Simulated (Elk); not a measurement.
CdTe: the change of interstitial charge with volume per atom

Results calculated with Elk 11.2.3 patched, not measured. All-electron APW+lo DFT of a crystal at fixed atoms; charges and moments inside the muffin-tin spheres and between them, moments signed along the start.

Cell of the first row (space group Cmcm, No. 63):
```
CdTe
1.0
      3.0027    -3.0314     0.0000
      3.0027     3.0314     0.0000
      0.0000     0.0000     5.9663
Cd Te
2 2
Direct
  0.27703 0.72297 0.75000
  0.72297 0.27703 0.25000
  0.76614 0.23386 0.75000
  0.23386 0.76614 0.25000
```

Settings of every row: method all-electron APW+lo; functional PBE; relativity scalar; k mesh 7x7x5; filling fermi-dirac; smearing width 0.0272 eV; radius times cutoff 8; density cutoff 16 1/bohr; wave l max 10; potential l max 7; inner l max 3; radial mesh scale 2; empty states per atom 8; radial step 4; loop limit 120; point nuclei yes; added local orbitals none.

Atom:
| element | start moment (sign of the seed field) | sphere radius (Å) |
| --- | --- | --- |
| Cd | 0 | 1.3759 |
| Cd | 0 | 1.3759 |
| Te | 0 | 1.3759 |
| Te | 0 | 1.3759 |

Limits: no spin-orbit coupling on heavy atoms; the cell comes from a prototype or a list of computed structures and needn't be the stable phase.

| row | volume per atom (Å³) | interstitial charge (electrons) |
| --- | --- | --- |
| 1 | 27.154 | 6.8811 |
| 2 | 27.732 | ? |
| 3 | 28.31 | 7.0121 |
| 4 | 28.599 | 7.0420 |
| 5 | 28.888 | 7.0709 |
| 6 | 29.176 | 7.0988 |
| 7 | 29.465 | 7.1257 |
| 8 | 30.043 | 7.1768 |
| 9 | 30.621 | 7.2243 |

Question: what interstitial charge should row 2 give?

Worked fit of interstitial charge. Take t = volume per atom − 29, in Å³. The shown rows have t = -1.846, -0.69, -0.401, -0.112, 0.176, 0.465, 1.043, 1.621. Least squares give interstitial charge = 7.08192 + 0.097512 × t − 0.006062 × t² electrons; a straight line predicts inner rows, each left out in turn, worse (root mean square 0.0057 against 0.00028 electrons). The rows lie off it by -0.0002, 0.0003, 0.0002, 0.0000, -0.0001, -0.0003, -0.0002, 0.0002, a smooth pattern that one more power would take up: the form is only approximate. The withheld row has t = -1.268, so the fit gives 7.08192 + 0.097512 × (-1.268) − 0.006062 × (-1.268)² = 6.9485 electrons.

The calculation gave 6.9490 electrons. The fit lies 0.0005 electrons (0.15 % of the column's range) below it; its largest miss of a shown row is 0.0003 electrons.

Cost: 9 timed runs behind this (inputs of 4 atoms) took 1.9 to 2.8 min of wall time each (median 2.3 min), on one thread of various AMD EPYC, Arm Neoverse and Intel Xeon processors. Launch command: `OMP_NUM_THREADS=1 elk`. The hosts were shared with other jobs, which can slow a run.
